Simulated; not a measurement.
## WN2: the effect of functional

WN2:

```
CELL_PARAMETERS angstrom
1.43530 0.82867 5.42998
-1.43530 0.82867 5.42998
0.00000 -1.65734 5.42998
ATOMIC_POSITIONS crystal
W 0.00000 0.00000 0.00000
N 0.82300 0.82300 0.82300
N 0.17700 0.17700 0.17700
```

The cell isn't the ideal one: volume scaled by 0.98.

Alike in all runs:

```yaml
Program: an electronic-structure code
Task: single point
Potentials_or_basis: built-in PAW
Cutoff: "420 eV (not typed: the program's choice for these potentials)"
k_mesh: 11 × 11 × 11
Occupations: fermi-dirac, width 0.05 eV
Spin: no spin polarisation
```

```csv
functional,pressure (GPa),largest force (eV/Å)
LDA,?,?
PBE,-16.9,0.42
PBEsol,-22.8,0.32
```

What does the run with functional LDA give?

Pressure -26.5 GPa; largest force 0.23 eV/Å.

Caveats: the PAW data sets come from PBE, with cores solved anew for the run's functional, which leaves a small shift of forces and pressure (some runs).

Wall times with 3 atoms in the input: PBE single point, 3.4 s; LDA single point, 3.8 s; PBEsol single point, 4.1 s. They ran on one thread of Intel Xeon at 2.3 GHz. This isn't a like-for-like benchmark. The hosts were shared, and the program was a development build.
